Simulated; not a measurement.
Set up this calculation, as the native input.

```
Task                : single point
Functional          : PBEsol
Potentials or basis : built-in PAW
Cutoff              : 420 eV (not typed: the program's choice for these potentials)
k mesh              : 10 × 10 × 10
Occupations         : fermi-dirac, width 0.05 eV
Spin                : collinear spin, ferromagnetic start
Starting moments    : [1.0, 0.0, 0.0, 0.0] μB
```

The system is NaNiO2.

```
Ni Na O
1.0
     1.47259    0.85020    5.17285
    -1.47259    0.85020    5.17285
     0.00000   -1.70040    5.17285
Ni Na O
1 1 2
Cartesian
  0.0027 -0.0665 0.0410
  -0.0091 0.0797 7.7716
  -0.0111 0.0491 11.3816
  -0.0273 0.0195 4.1532
```

The cell comes from a database or a generator and needn't be the stable form of this composition.

The cell isn't the ideal one: atoms moved at random, drawn with an rms of 0.05 Å.

The input as run:

input.yaml

```yaml
crystal:
  lattice:
    - [1.4725919176, 0.85020134, 5.1728483878]
    - [-1.4725919176, 0.85020134, 5.1728483878]
    - [0.0, -1.70040268, 5.1728483878]
  atoms:
    - { symbol: Ni, position: [-0.009471, -0.011319, 0.028725], spin: 1.0 }
    - { symbol: Na, position: [0.513304, 0.51951, 0.469565] }
    - { symbol: O, position: [0.739277, 0.746816, 0.714174] }
    - { symbol: O, position: [0.262176, 0.280707, 0.259998] }
hamiltonian:
  xc: pbesol
  pseudopotentials: { kind: paw }
magnetization:
  spin_polarized: true
kpoints:
  mp_grid: { grid: [10, 10, 10] }
scf:
  occupations: { method: fermi_dirac, width: 0.05 }
output:
  forces: true
  stress: true
  eigenvalues: true
  write_density: true
  write_potential: true
  elf: true
  volumetric_format: npy
```

Potentials or basis: built-in PAW.

Run with:

```console
$ dft run input.yaml --threads 2 --pin off --max-ram 5632MiB --backend cpu --events-out ev --progress --plain --runs-dir out
```

Results of the run:

```yaml
Pressure: -1.5 GPa
Largest_force: 1.640 eV/Å
Band_gap_on_the_k_mesh: none (metal or under the smearing width)
Net_moment: 1.00 μB per cell
Absolute_moment: 1.02 μB per cell
Site_moments: Ni +0.73; Na +0.01; O +0.10 μB
```

Caveat: the pressure holds a Pulay correction of +0.7 GPa for the finite cutoff; a cell with one magnetic atom can't hold antiferromagnetic order, which such compounds often take; semilocal functionals often make such compounds metallic where correlation or magnetic order opens a gap, which also shifts bond lengths; the PAW data sets come from PBE, with cores solved anew for the run's functional, which leaves a small shift of forces and pressure.

Run time: 39 s on 2 threads of Intel(R) Xeon(R) 6975P-C (Granite Rapids), on a shared host, peak memory 1.1 GiB.
